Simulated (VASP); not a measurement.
# TiH2 (I4/mmm) in VASP: notebook

One crystal, TiH2, is run at these levels: PBEsol, LDA, PBE, PBE+D3(BJ); tasks: relaxation of cell and atoms.

Program: VASP 6.6.1. These are calculated values, not measurements. Logs are shortened: lines on timing, memory, paths and dates and some standing lists are left out, and cuts for length are marked.

## Step 1: Starting point

It takes space group I4/mmm (No. 139, tetragonal). Conventional cell: a = 3.202 Å, b = 3.202 Å, c = 4.168 Å, α = 90.00°, β = 90.00°, γ = 90.00°. Around Ti (site symmetry 4/mmm) lie 8 H at 1.91 Å. Around H (site symmetry -4m2) lie 4 Ti at 1.91 Å and 2 H at 2.08 Å.

The cell comes from a database or a generator and needn't be the stable form of this composition.

## Step 2: Relaxation of cell and atoms, PBEsol

INCAR reads:

```
SYSTEM = TiH2
PREC     = Accurate       ! precision mode
ENCUT    = 600            ! plane-wave cutoff, eV
EDIFF    = 1E-7           ! SCF threshold, eV
ISMEAR   = 0              ! smearing method
SIGMA    = 0.1            ! smearing width, eV
LREAL    = .False.        ! projectors in reciprocal space
LASPH    = .True.         ! aspherical terms in the spheres
NELM     = 80             ! most SCF steps
ALGO     = Normal         ! electronic algorithm
ISIF     = 3              ! what is computed and relaxed
LWAVE    = .False.        ! write WAVECAR
LCHARG   = .False.        ! write CHGCAR
GGA      = PS             ! functional
IBRION   = 2              ! ionic algorithm
NSW      = 90             ! ionic steps
EDIFFG   = -0.005         ! ionic threshold
```

KPOINTS reads:

```
Automatic mesh
0
Gamma
  18 18 18
  0 0 0
```

POSCAR reads:

```
TiH2
1.0
   -1.6009650800      1.6009650800      2.0839143200
    1.6009650800     -1.6009650800      2.0839143200
    1.6009650800      1.6009650800     -2.0839143200
Ti H
1 2
Direct
    0.0000000000      0.0000000000      0.0000000000
    0.2500000000      0.7500000000      0.5000000000
    0.7500000000      0.2500000000      0.5000000000
```

Potentials or basis: VASP PAW PBE potentials, release 64 (Ti_sv, H).

Launch:

```
cat potpaw_PBE.64/Ti_sv/POTCAR potpaw_PBE.64/H/POTCAR > POTCAR
mpirun -np 1 vasp_std > vasp.out
```

OUTCAR:

```text
SYSTEM = TiH2
   PREC = Accurate
   ENCUT = 600
   EDIFF = 1E-7
   ISMEAR = 0
   LREAL = .False.
   LASPH = .True.
   NELM = 80
   ISIF = 3
   GGA = PS
   IBRION = 2
   NSW = 90
   EDIFFG = -0.005

 ion  position               nearest neighbor table
   1  0.000  0.000  0.000-
   2  0.250  0.750  0.500-
   3  0.750  0.250  0.500-

  LATTYP: Found a body centered tetragonal cell.
 ALAT       =     3.2019301600
 C/A-ratio  =     1.3016613204

  Lattice vectors:

 A1 = (  -1.6009650800,   1.6009650800,   2.0839143200)
 A2 = (   1.6009650800,  -1.6009650800,   2.0839143200)
 A3 = (   1.6009650800,   1.6009650800,  -2.0839143200)

Analysis of symmetry for initial positions (statically):
=====================================================================
 Subroutine PRICEL returns:
 Original cell was already a primitive cell.

 Routine SETGRP: Setting up the symmetry group for a
 body centered tetragonal supercell.

 Subroutine GETGRP returns: Found 16 space group operations
 (whereof 16 operations were pure point group operations)
 out of a pool of 16 trial point group operations.

The static configuration has the point symmetry D_4h.

Analysis of symmetry for dynamics (positions and initial velocities):
=====================================================================
 Subroutine PRICEL returns:
 Original cell was already a primitive cell.

 Routine SETGRP: Setting up the symmetry group for a
 body centered tetragonal supercell.

 Subroutine GETGRP returns: Found 16 space group operations
 (whereof 16 operations were pure point group operations)
 out of a pool of 16 trial point group operations.

The dynamic configuration has the point symmetry D_4h.

 Subroutine INISYM returns: Found 16 space group operations
 (whereof 16 operations are pure point group operations),
 and found     1 'primitive' translations

----------------------------------------------------------------------------------------

                                     Primitive cell

  volume of cell :      21.3650

  direct lattice vectors                    reciprocal lattice vectors
    -1.600965080  1.600965080  2.083914320     0.000000000  0.312311621  0.239933089
     1.600965080 -1.600965080  2.083914320     0.312311621  0.000000000  0.239933089
     1.600965080  1.600965080 -2.083914320     0.312311621  0.312311621  0.000000000

  length of vectors
     3.077154086  3.077154086  3.077154086     0.393835544  0.393835544  0.441675331

  position of ions in fractional coordinates (direct lattice)
     0.000000000  0.000000000  0.000000000
     0.250000000  0.750000000  0.500000000
     0.750000000  0.250000000  0.500000000

  ion indices of the primitive-cell ions
   primitive index   ion index
                 1           1
                 2           2
                 3           3

----------------------------------------------------------------------------------------

 KPOINTS: Automatic mesh

Automatic generation of k-mesh.
 Grid dimensions read from file:
 generate k-points for:   18   18   18

 Generating k-lattice:

  Cartesian coordinates                     Fractional coordinates (reciprocal lattice)
     0.000000000  0.017350646  0.013329616     0.055555556 -0.000000000  0.000000000
     0.017350646  0.000000000  0.013329616    -0.000000000  0.055555556  0.000000000
     0.017350646  0.017350646  0.000000000     0.000000000  0.000000000  0.055555556

  Length of vectors
     0.021879752  0.021879752  0.024537518

  Shift w.r.t. Gamma in fractional coordinates (k-lattice)
     0.000000000  0.000000000  0.000000000

 Subroutine IBZKPT returns following result:
 ===========================================

 Found    480 irreducible k-points:

 Following reciprocal coordinates:
            Coordinates               Weight
  0.000000  0.000000  0.000000      1.000000
  0.055556  0.000000  0.000000      8.000000
  0.111111  0.000000  0.000000      8.000000
  0.166667  0.000000 -0.000000      8.000000
  0.222222  0.000000 -0.000000      8.000000
  0.277778  0.000000  0.000000      8.000000
[... 16 lines left out ...]
 -0.277778  0.055556  0.000000     16.000000
 -0.222222  0.055556  0.000000     16.000000
 [... further k-points ...]
   k-points           NKPTS =    480   k-points in BZ     NKDIM =    480   number of bands    NBANDS=     11
   number of dos      NEDOS =    301   number of ions     NIONS =      3
   total plane-waves  NPLWV =  21952
   dimension x,y,z NGX =    28 NGY =   28 NGZ =   28
   dimension x,y,z NGXF=    56 NGYF=   56 NGZF=   56
   ions per type =               1   2
   NGX,Y,Z   is equivalent  to a cutoff of  15.13, 15.13, 15.13 a.u.
   NGXF,Y,Z  is equivalent  to a cutoff of  30.25, 30.25, 30.25 a.u.
 SYSTEM =  TiH2
   PREC   = accura    normal or accurate (medium, high low for compatibility)
   ISTART =      0    job   : 0-new  1-cont  2-samecut
   ICHARG =      2    charge: 1-file 2-atom 10-const
   ISPIN  =      1    spin polarized calculation?
   LNONCOLLINEAR =      F non collinear calculations
   LSORBIT =      F    spin-orbit coupling
   LASPH  =      T    aspherical Exc in radial PAW
   ENCUT  =  600.0 eV  44.10 Ry    6.64 a.u.   6.15  6.15  6.15*2*pi/ulx,y,z
   NELM   =     80;   NELMIN=  2; NELMDL= -5     # of ELM steps
   EDIFF  = 0.1E-06   stopping-criterion for ELM
   LREAL  =      F    real-space projection
   EDIFFG = -.5E-02   stopping-criterion for IOM
   NSW    =     90    number of steps for IOM
   IBRION =      2    ionic relax: 0-MD 1-quasi-New 2-CG
   NFREE  =      1    steps in history (QN), initial steepest desc. (CG)
   ISIF   =      3    stress and relaxation
   ISYM   =      2    0-nonsym 1-usesym 2-fastsym
   POTIM  = 0.5000    time-step for ionic-motion
   TEBEG  =    0.0;   TEEND  =   0.0 temperature during run
   PSTRESS=    0.0 pullay stress
   NELECT =      14.0000    total number of electrons
   NUPDOWN=      -1.0000    fix difference up-down
   EMIN   =  10.00;   EMAX   =-10.00  energy-range for DOS
   EFERMI =   0.00;   METHOD = LEGACY
   ISMEAR =     0;   SIGMA  =   0.10  broadening in eV -4-tet -1-fermi 0-gaus
   EFERMI_NEDOS =   21; number of points for ismear=-14 and -15
   IALGO  =     38    algorithm
   IMIX   =      4    mixing-type and parameters
     AMIX     =   0.40;   BMIX     =  1.00
     AMIX_MAG =   1.60;   BMIX_MAG =  1.00
  volume/ion in A,a.u.               =       7.12        48.06
  Fermi-wavevector in a.u.,A,eV,Ry     =   1.421946  2.687088 27.510019  2.021929
  Thomas-Fermi vector in A             =   2.542702
   LORBIT       =      0    0 simple, 1 ext, 2 COOP (PROOUT), +10 PAW based schemes
   GGA     = PS    functional components
   LHFCALC =     F    Hartree Fock is set to
   AEXX    =    0.0000 exact exchange contribution
   IVDW    =     0    specifies the selected vdW correction
   LEPSILON=     F    determine dielectric tensor
   LRPA    =     F    only Hartree local field effects (RPA)
 conjugate gradient relaxation of ions
 non-spin polarized calculation
 Gauss-broadening in eV      SIGMA  =   0.10
  energy-cutoff  :      600.00
  volume of cell :       21.37
 maximum number of plane-waves:       740
 NGX is ok and might be reduce to    28
   NGX = 13   NGY = 13   NGZ = 13

--------------------------------------- Ionic step        1  -------------------------------------------

 number of electron      13.9999999 magnetization

 Free energy of the ion-electron system (eV)
  ---------------------------------------------------
  ext. energy  EPLUGINS =         0.00000000
  ---------------------------------------------------
  free energy    TOTEN  =       -16.64072359 eV

  energy without entropy =      -16.63550363  energy(sigma->0) =      -16.63811361

------------------------ aborting loop because EDIFF is reached ----------------------------------------

  FORCE on cell =-STRESS in cart. coord.  units (eV):
  Direction    XX          YY          ZZ          XY          YZ          ZX
  --------------------------------------------------------------------------------------
  -------------------------------------------------------------------------------------
  Total       -0.4546413     -0.4546413     -0.3959450      0.0000000      0.0000000     -0.0000000
  in kB      -34.0938366    -34.0938366    -29.6921633      0.0000000      0.0000000     -0.0000000
  external PRESSURE =     -32.6266122 kB  Pullay stress =       0.0000000 kB
[... 59 lines left out ...]
  energy  without entropy=      -16.6404863699  energy(sigma->0) =      -16.64305427

--------------------------------------- Ionic step        3  -------------------------------------------

 number of electron      14.0000001 magnetization

 Free energy of the ion-electron system (eV)
  ---------------------------------------------------
  ext. energy  EPLUGINS =         0.00000000
  ---------------------------------------------------
  free energy    TOTEN  =       -16.64563821 eV

  energy without entropy =      -16.64050715  energy(sigma->0) =      -16.64307268

 E-fermi :   7.9992     XC(G=0): -11.8847

 val. band max:        7.9978427903   @ k =   0.1111   0.0556   0.0000
 cond. band min:       8.0045411293   @ k =   0.0000   0.0000   0.0000
 fundamental gap:      0.0066983390
 Fermi energy:         7.9992330068

 k-point     1 :       0.0000    0.0000    0.0000
  band No.  band energies     occupation
      1     -48.9353      2.00000
      2     -25.0995      2.00000
      3     -25.0995      2.00000
      4     -25.0714      2.00000
      5      -2.6830      2.00000
      6       7.6057      2.00000
      7       7.6057      2.00000
      8       8.0045      0.94016
      9       8.8242      0.00000
     10       9.2550      0.00000
     11       9.8409      0.00000
[... 309 lines left out ...]
 k-point    24 :      -0.2222    0.0556    0.0000
  band No.  band energies     occupation
      1     -48.9098      2.00000
      2     -25.2598      2.00000
      3     -25.1289      2.00000
      4     -25.0994      2.00000
      5      -1.6363      2.00000
      6       4.7750      2.00000
      7       7.8757      1.91935
      8       8.2428      0.00057
      9       9.1217      0.00000
     10       9.7404      0.00000
     11      12.3504      0.00000

 [... further k-points ...]

------------------------ aborting loop because EDIFF is reached ----------------------------------------

  FORCE on cell =-STRESS in cart. coord.  units (eV):
  Direction    XX          YY          ZZ          XY          YZ          ZX
  --------------------------------------------------------------------------------------
  -------------------------------------------------------------------------------------
  Total       -0.0027830     -0.0027830     -0.0006593      0.0000000      0.0000000      0.0000000
  in kB       -0.2134070     -0.2134070     -0.0505530      0.0000000      0.0000000      0.0000000
  external PRESSURE =      -0.1591223 kB  Pullay stress =       0.0000000 kB
[... 18 lines left out ...]
  FREE ENERGIE OF THE ION-ELECTRON SYSTEM (eV)
  ---------------------------------------------------
  free  energy   TOTEN  =       -16.6456382113 eV

  energy  without entropy=      -16.6405071532  energy(sigma->0) =      -16.64307268

 reached required accuracy - stopping structural energy minimisation
```

Wall time 6.7 min (1 thread of Intel Xeon Platinum 8259CL at 2.50GHz (Skylake/Cascade Lake), shared host); peak memory 0.3 GiB.

What came out:

- Free energy: -16.6456 eV
- Relaxed volume: 6.96 Å³/atom
- Relaxed cell: a = 3.055 Å, b = 3.055 Å, c = 3.055 Å, α = 117.33°, β = 117.33°, γ = 94.69°
- Space group after relaxing (to 0.05 Å): I4/mmm (No. 139)
- Energy gained by relaxing: 1.6 meV/atom
- Ionic steps: 3
- Pressure after relaxing: 0.0 GPa
- Band gap on the k mesh: none (metal or under the smearing width)

The path:
```csv
step,energy change (eV),largest force (eV/Å),pressure (GPa),volume (Å³)
1,0.0000,0.0000,-3.26,21.37
2,-0.0049,0.0000,-0.19,20.92
3,-0.0049,0.0000,-0.02,20.89
```

Final structure:
```
Ti H
1.0
    -1.58858    1.58858    2.06987
     1.58858   -1.58858    2.06987
     1.58858    1.58858   -2.06987
Ti H
1 2
Direct
  0.00000 0.00000 0.00000
  0.25000 0.75000 0.50000
  0.75000 0.25000 0.50000
```

Caveat: the PAW data sets were made with another functional, which shifts forces and pressure a little.

[end of part 1 of 3]
